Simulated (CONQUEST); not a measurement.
# ZnSe (Stilleite) (P1) in CONQUEST: convergence with k mesh

Aim: find how far k mesh must go before the results for ZnSe (Stilleite) settle, at PBE. This setting moves, with any that are tied to it; all else stays.

Program: CONQUEST 1.3. These are calculated values, not measurements. Logs are shortened: lines on timing, memory, paths and dates and some standing lists are left out, and cuts for length are marked.

## (1) The cell of the first run

The typed cell holds 4 atoms: a = 4.008 Å, b = 4.008 Å, c = 5.668 Å, α = 90.00°, β = 90.00°, γ = 90.00°.

The cell isn't the ideal one: atoms moved at random.

## (2) With k mesh 1 × 1 × 1

Conquest_input

```
IO.Title ZnSe
IO.Coordinates coords.dat
IO.FractionalAtomicCoords T
IO.Iprint 2
IO.Iprint_init 1
General.NumberOfSpecies 2
General.PseudopotentialType hamann
AtomMove.TypeOfRun static
AtomMove.FullStress T
Grid.GridCutoff 120
DM.SolutionMethod diagon
Diag.MPMesh T
Diag.GammaCentred T
Diag.MPMeshX 1
Diag.MPMeshY 1
Diag.MPMeshZ 1
Diag.kT 0.00183747
minE.SCTolerance 1e-6
SC.MaxIters 100
IO.AtomChargeOutput T
%block ChemicalSpeciesLabel
1 78.960 Se
2 65.390 Zn
%endblock
```

coords.dat

```
    7.5732633803     0.0000000000     0.0000000000
    0.0000000000     7.5732633803     0.0000000000
    0.0000000000     0.0000000000    10.7102117839
4
  0.4770695000   0.0221815000   0.7679945000 1 T T T
  0.9770695000   0.5221815000   0.2679945000 1 T T T
  0.4980620000   0.4854350000   0.4951180000 2 T T T
  0.9980620000   0.9854350000   0.9951180000 2 T T T
```

Potentials or basis: PseudoDojo NC PBE, DZP, grid cutoff 120 Ha.

Launch:

```bash
OMP_NUM_THREADS=1 Conquest
```

The program printed:

```text
Simulation cell dimensions:     7.5733 a0 x     7.5733 a0 x    10.7102 a0

      Atomic coordinates (a0)
         Atom         X         Y         Z  Species
            1    3.6130    0.1680    8.2254        1
            2    7.3996    3.9546    2.8703        1
            3    3.7720    3.6763    5.3028        2
            4    7.5586    7.4630   10.6579        2

         Monkhorst-Pack mesh:   1 x   1 x   1 gamma-centred
        This calculation includes non-local pseudopotentials,
         with a maximum core radius of      6.36632333

    Job title: ZnSe
    Job to be run: static calculation

[... 5 lines left out ...]
      Using Fermi-Dirac smearing

    Integration grid size:     40 x   40 x   60

    Integration grid spacing:  0.189 a0 x 0.189 a0 x 0.179 a0

    Number of species:  2
    --------------------------------------------------------
    |   #  mass (au)  Charge (e)  SF Rad (a0)  NSF  Label  |
    --------------------------------------------------------
    |   1     78.960      16.000        6.627   18  Se     |
    |   2     65.390      20.000        6.627   19  Zn     |
    --------------------------------------------------------
          SCF tolerance:                 0.00000100
          SCF iterations:               100

    The functional used will be GGA PBE96

           radial cut-off to be used is taken to be max PAO cut-off radius for this species:    6.366323

           greatest ang. mom. for making density from PAOs:  2

           radial cut-off to be used is taken to be max PAO cut-off radius for this species:    6.252882

           greatest ang. mom. for making density from PAOs:  2
    Minimum blocs/proc is     1500. Maximum blocs/proc is     1500
    set_atom_dens: In set_atomic_density, electrons :      72.000000000000
 matrix_size & matrix_size_padH =           74          74

    Screened ion int: energy:    -545.101599268385 Ha

    new_SC_potl: Starting.  Tolerance:  0.10000E-05

    PulayMixSC: Starting Pulay mixing, A_up =  0.500 A_dn =  0.500
    PulayMixSC: Spin non-polarised calculation.
          Harris-Foulkes Energy            :      -660.283685955976694 Ha
          (TS=0 as O(N) or entropic contribution is negligible)
          DFT Total Energy                 :      -660.123779954155680 Ha
          Total number of electrons        :        71.999999999999858
    PulayMixSC: Pulay iteration     1 residual:              0.22322E-02
          Harris-Foulkes Energy            :      -660.207903858543091 Ha
          GroundState Energy (E-(1/2)TS)   :      -660.207911620452137 Ha
          Free Energy (E-TS)               :      -660.207919382361297 Ha
          DFT Total Energy                 :      -660.207140586454670 Ha
          Total number of electrons        :        71.999992228111196
    PulayMixSC: Pulay iteration     2 residual:              0.87404E-03
          Harris-Foulkes Energy            :      -660.207608706696192 Ha
          GroundState Energy (E-(1/2)TS)   :      -660.207614191619882 Ha
          Free Energy (E-TS)               :      -660.207619676543572 Ha
          DFT Total Energy                 :      -660.207757270447587 Ha
          Total number of electrons        :        71.999990632092434
    PulayMixSC: Pulay iteration     3 residual:              0.40665E-03
          Harris-Foulkes Energy            :      -660.207812178015956 Ha
          GroundState Energy (E-(1/2)TS)   :      -660.207818014456848 Ha
          Free Energy (E-TS)               :      -660.207823850897626 Ha
          DFT Total Energy                 :      -660.207809750300839 Ha
          Total number of electrons        :        71.999987815280562
    PulayMixSC: Pulay iteration     4 residual:              0.36347E-04
          Harris-Foulkes Energy            :      -660.207812854106919 Ha
          GroundState Energy (E-(1/2)TS)   :      -660.207818502130294 Ha
          Free Energy (E-TS)               :      -660.207824150153783 Ha
          DFT Total Energy                 :      -660.207812328762884 Ha
          Total number of electrons        :        71.999988545292425
    PulayMixSC: Pulay iteration     5 residual:              0.11674E-04
          Harris-Foulkes Energy            :      -660.207812951594633 Ha
          GroundState Energy (E-(1/2)TS)   :      -660.207818518827935 Ha
          Free Energy (E-TS)               :      -660.207824086061237 Ha
          DFT Total Energy                 :      -660.207812897606232 Ha
          Total number of electrons        :        71.999987733475379
    PulayMixSC: Pulay iteration     6 residual:              0.31314E-05
          Harris-Foulkes Energy            :      -660.207813275308467 Ha
          GroundState Energy (E-(1/2)TS)   :      -660.207818820865896 Ha
          Free Energy (E-TS)               :      -660.207824366423438 Ha
          DFT Total Energy                 :      -660.207813272571229 Ha
          Total number of electrons        :        71.999987421416321
    PulayMixSC: Pulay iteration     7 residual:              0.62098E-06
    PulayMixSC: Reached SCF tolerance of  0.62098E-06 after      7 iterations
      | Number of electrons      =        71.999987
      |* band energy as 2Tr[K.H] =      -107.413755633216738 Ha
      |  screened ion-ion energy =      -545.101599268384689 Ha
      |  Ha correction           =         0.950511179395968 Ha
      |  XC correction           =        -8.642968117356364 Ha
      | GS Energy as E-(1/2)TS   =      -660.207818820865896 Ha
      | Free Energy as E-TS      =      -660.207824366423438 Ha
      |* Harris-Foulkes energy   =      -660.207813275308467 Ha
      |* DFT total energy        =      -660.207813272571229 Ha
      |  estimated accuracy      =        -0.000000002737238 Ha

    force: Forces on atoms (Ha/a0)
    force:  Atom   X              Y              Z
    force:     1   0.0121282115  -0.0013237351  -0.0045794255
    force:     2   0.0121282115  -0.0013237351  -0.0045794255
    force:     3  -0.0116477706   0.0004644802   0.0048217548
    force:     4  -0.0116477706   0.0004644802   0.0048217548

    force: Maximum force :        0.01212821(Ha/a0) on atom         2 in x direction
    force: Force Residual:        0.01282483 Ha/a0
    force: Total stress:        -28.81654383    -0.41428457     2.67448986 GPa
                            -0.41428457   -26.20394376     0.09073968
                             2.67448986     0.09073968   -17.65834111
    force: Average pressure:     24.22627623 GPa

    force: Finished force
    get_E_and_F: Change in energy during last step of electronic optimisation: -0.32371E-06

    BIBLIOGRAPHY: Please consider citing the following references in the conquest.bib file

    CONQUEST:         Bowler2002pt, Miyazaki2004, Nakata2020
    Basis:            Bowler2019
    DM:               Bowler:2006xr
    Pseudopotentials: Hamann2013, Bowler2019
    XC functional:    Perdew1996
```

It took 47 s on 1 thread of Intel Xeon Platinum 8259CL at 2.50GHz (Skylake/Cascade Lake), shared host; peak memory 0.59 GiB.

Results:

| Quantity | Value |
| --- | --- |
| Free energy | -17965.1701 eV |
| Pressure | 24.2 GPa |
| Band gap on the k mesh | 0.88 eV |
| Mulliken charges | Se -0.35; Zn +0.35 e |

## (3) With k mesh 2 × 2 × 1

Conquest_input, as its differences from that of step 2:

```diff
@@ -13,4 +13,4 @@
 Diag.GammaCentred T
-Diag.MPMeshX 1
-Diag.MPMeshY 1
+Diag.MPMeshX 2
+Diag.MPMeshY 2
 Diag.MPMeshZ 1
```

coords.dat is that of step 2.

Potentials or basis: PseudoDojo NC PBE, DZP, grid cutoff 120 Ha.

Launch:

```bash
OMP_NUM_THREADS=1 Conquest
```

Wall time 45 s (1 thread of Intel Xeon Platinum 8259CL at 2.50GHz (Skylake/Cascade Lake), shared host); peak memory 0.59 GiB.

What came out:

- Free energy: -17974.5129 eV
- Pressure: 7.4 GPa
- Largest force: 1.168 eV/Å
- Band gap on the k mesh: 1.23 eV
- Mulliken charges: Se -0.14; Zn +0.14 e

## (4) With k mesh 2 × 2 × 2

Conquest_input, as its differences from that of step 3:

```diff
@@ -15,3 +15,3 @@
 Diag.MPMeshY 2
-Diag.MPMeshZ 1
+Diag.MPMeshZ 2
 Diag.kT 0.00183747
```

coords.dat is that of step 3.

Launch:

```bash
OMP_NUM_THREADS=1 Conquest
```

Wall time 50 s (1 thread of Intel Xeon Platinum 8259CL at 2.50GHz (Skylake/Cascade Lake), shared host); peak memory 0.59 GiB.

What came out:

| Item | Value |
| --- | --- |
| Free energy | -17974.5544 eV |
| Pressure | 7.5 GPa |
| Largest force | 1.184 eV/Å |
| Band gap on the k mesh | 1.22 eV |
| Mulliken charges | Se -0.13; Zn +0.13 e |

## (5) With k mesh 3 × 3 × 2

Conquest_input, as its differences from that of step 4:

```diff
@@ -13,4 +13,4 @@
 Diag.GammaCentred T
-Diag.MPMeshX 2
-Diag.MPMeshY 2
+Diag.MPMeshX 3
+Diag.MPMeshY 3
 Diag.MPMeshZ 2
```

coords.dat is that of step 4.

Launch:

```bash
OMP_NUM_THREADS=1 Conquest
```

It took 52 s on 1 thread of Intel Xeon Platinum 8259CL at 2.50GHz (Skylake/Cascade Lake), shared host; peak memory 0.59 GiB.

Results:

```
Free energy            : -17975.4286 eV
Pressure               : 5.8 GPa
Largest force          : 1.177 eV/Å
Band gap on the k mesh : 1.29 eV
Mulliken charges       : Se -0.11; Zn +0.11 e
```

## (6) With k mesh 4 × 4 × 3

Conquest_input, as its differences from that of step 5:

```diff
@@ -13,5 +13,5 @@
 Diag.GammaCentred T
-Diag.MPMeshX 3
-Diag.MPMeshY 3
-Diag.MPMeshZ 2
+Diag.MPMeshX 4
+Diag.MPMeshY 4
+Diag.MPMeshZ 3
 Diag.kT 0.00183747
```

coords.dat is that of step 5.

Potentials or basis: PseudoDojo NC PBE, DZP, grid cutoff 120 Ha.

Launch:

```bash
OMP_NUM_THREADS=1 Conquest
```

Run time: 57 s. Hardware: 1 thread of Intel Xeon Platinum 8259CL at 2.50GHz (Skylake/Cascade Lake), shared host; peak memory 0.59 GiB.

Results (log left out):

| Item | Value |
| --- | --- |
| Free energy | -17975.5747 eV |
| Pressure | 5.5 GPa |
| Largest force | 1.181 eV/Å |
| Band gap on the k mesh | 1.30 eV |
| Mulliken charges | Se -0.11; Zn +0.11 e |

## (7) With k mesh 5 × 5 × 4

Conquest_input, as its differences from that of step 6:

```diff
@@ -13,5 +13,5 @@
 Diag.GammaCentred T
-Diag.MPMeshX 4
-Diag.MPMeshY 4
-Diag.MPMeshZ 3
+Diag.MPMeshX 5
+Diag.MPMeshY 5
+Diag.MPMeshZ 4
 Diag.kT 0.00183747
```

coords.dat is that of step 6.

Launch:

```bash
OMP_NUM_THREADS=1 Conquest
```

It took 72 s on 1 thread of Intel Xeon Platinum 8259CL at 2.50GHz (Skylake/Cascade Lake), shared host; peak memory 0.59 GiB.

It converged, with:

| Property | Result |
| --- | --- |
| Free energy | -17975.6082 eV |
| Pressure | 5.4 GPa |
| Largest force | 1.182 eV/Å |
| Band gap on the k mesh | 1.30 eV |
| Mulliken charges | Se -0.11; Zn +0.11 e |

## (8) With k mesh 6 × 6 × 4

Conquest_input, as its differences from that of step 7:

```diff
@@ -13,4 +13,4 @@
 Diag.GammaCentred T
-Diag.MPMeshX 5
-Diag.MPMeshY 5
+Diag.MPMeshX 6
+Diag.MPMeshY 6
 Diag.MPMeshZ 4
```

coords.dat is that of step 7.

Launch:

```bash
OMP_NUM_THREADS=1 Conquest
```

Run time: 87 s. Hardware: 1 thread of Intel Xeon Platinum 8259CL at 2.50GHz (Skylake/Cascade Lake), shared host; peak memory 0.59 GiB.

The run converged. Its results:

```
Free energy            : -17975.6166 eV
Pressure               : 5.4 GPa
Largest force          : 1.182 eV/Å
Band gap on the k mesh : 1.31 eV
Mulliken charges       : Se -0.11; Zn +0.11 e
```

## (9) With k mesh 7 × 7 × 5

Conquest_input, as its differences from that of step 8:

```diff
@@ -13,5 +13,5 @@
 Diag.GammaCentred T
-Diag.MPMeshX 6
-Diag.MPMeshY 6
-Diag.MPMeshZ 4
+Diag.MPMeshX 7
+Diag.MPMeshY 7
+Diag.MPMeshZ 5
 Diag.kT 0.00183747
```

coords.dat is that of step 8.

Potentials or basis: PseudoDojo NC PBE, DZP, grid cutoff 120 Ha.

Launch:

```bash
OMP_NUM_THREADS=1 Conquest
```

Run time: 1.7 min. Hardware: 1 thread of Intel Xeon Platinum 8259CL at 2.50GHz (Skylake/Cascade Lake), shared host; peak memory 0.59 GiB.

It converged, with:

```yaml
Free_energy: -17975.6194 eV
Pressure: 5.4 GPa
Largest_force: 1.182 eV/Å
Band_gap_on_the_k_mesh: 1.31 eV
Mulliken_charges: Se -0.11; Zn +0.11 e
```

## (10) With k mesh 8 × 8 × 6

Conquest_input, as its differences from that of step 9:

```diff
@@ -13,5 +13,5 @@
 Diag.GammaCentred T
-Diag.MPMeshX 7
-Diag.MPMeshY 7
-Diag.MPMeshZ 5
+Diag.MPMeshX 8
+Diag.MPMeshY 8
+Diag.MPMeshZ 6
 Diag.kT 0.00183747
```

coords.dat is that of step 9.

Launch:

```bash
OMP_NUM_THREADS=1 Conquest
```

It took 2.4 min on 1 thread of Intel Xeon Platinum 8259CL at 2.50GHz (Skylake/Cascade Lake), shared host; peak memory 0.59 GiB.

It converged, with:

| Item | Value |
| --- | --- |
| Free energy | -17975.6202 eV |
| Pressure | 5.4 GPa |
| Largest force | 1.182 eV/Å |
| Band gap on the k mesh | 1.31 eV |
| Mulliken charges | Se -0.10; Zn +0.10 e |

## (11) With k mesh 10 × 10 × 7

Conquest_input, as its differences from that of step 10:

```diff
@@ -13,5 +13,5 @@
 Diag.GammaCentred T
-Diag.MPMeshX 8
-Diag.MPMeshY 8
-Diag.MPMeshZ 6
+Diag.MPMeshX 10
+Diag.MPMeshY 10
+Diag.MPMeshZ 7
 Diag.kT 0.00183747
```

coords.dat is that of step 10.

Launch:

```bash
OMP_NUM_THREADS=1 Conquest
```

Wall time 3.9 min (1 thread of Intel Xeon Platinum 8259CL at 2.50GHz (Skylake/Cascade Lake), shared host); peak memory 0.59 GiB.

Results (log left out):

```yaml
Free_energy: -17975.6207 eV
Pressure: 5.4 GPa
Largest_force: 1.182 eV/Å
Band_gap_on_the_k_mesh: 1.31 eV
Mulliken_charges: Se -0.10; Zn +0.10 e
```

## (12) The series at a glance

| k mesh | energy less the tightest run, at zero smearing (meV/atom) | pressure (GPa) | largest force (eV/Å) | gap on the mesh (eV) | SCF cycles | CPU time (s) | peak memory (GiB) |
| --- | --- | --- | --- | --- | --- | --- | --- |
| 1 × 1 × 1 | 2612.67 | 24.23 | - | 0.878 | 7 | 47 | 0.59 |
| 2 × 2 × 1 | 276.94 | 7.38 | 1.168 | 1.229 | 6 | 45 | 0.59 |
| 2 × 2 × 2 | 266.56 | 7.50 | 1.184 | 1.221 | 6 | 50 | 0.59 |
| 3 × 3 × 2 | 48.01 | 5.79 | 1.177 | 1.286 | 6 | 52 | 0.59 |
| 4 × 4 × 3 | 11.49 | 5.50 | 1.181 | 1.300 | 6 | 57 | 0.59 |
| 5 × 5 × 4 | 3.13 | 5.43 | 1.182 | 1.304 | 6 | 72 | 0.59 |
| 6 × 6 × 4 | 1.02 | 5.41 | 1.182 | 1.306 | 6 | 87 | 0.59 |
| 7 × 7 × 5 | 0.33 | 5.41 | 1.182 | 1.306 | 6 | 100 | 0.59 |
| 8 × 8 × 6 | 0.10 | 5.41 | 1.182 | 1.307 | 6 | 140 | 0.59 |
| 10 × 10 × 7 | 0.00 | 5.41 | 1.182 | 1.307 | 6 | 230 | 0.59 |

Against the tightest run, the energy stays within 1 meV/atom from 7 × 7 × 5 on; the pressure stays within 0.1 GPa from 4 × 4 × 3 on; the largest force stays within 0.005 eV/Å from 2 × 2 × 2 on; the gap on the mesh stays within 0.01 eV from 4 × 4 × 3 on. Meshes of other sizes hit other points, so gaps and Fermi surfaces needn't settle smoothly. The tightest run that finished is the yardstick and may itself not be fully converged.

Caveats: an odd mesh through Γ misses points on the zone boundary, where band edges often lie; the basis of atomic orbitals isn't converged, which shifts pressures, moduli and gaps.
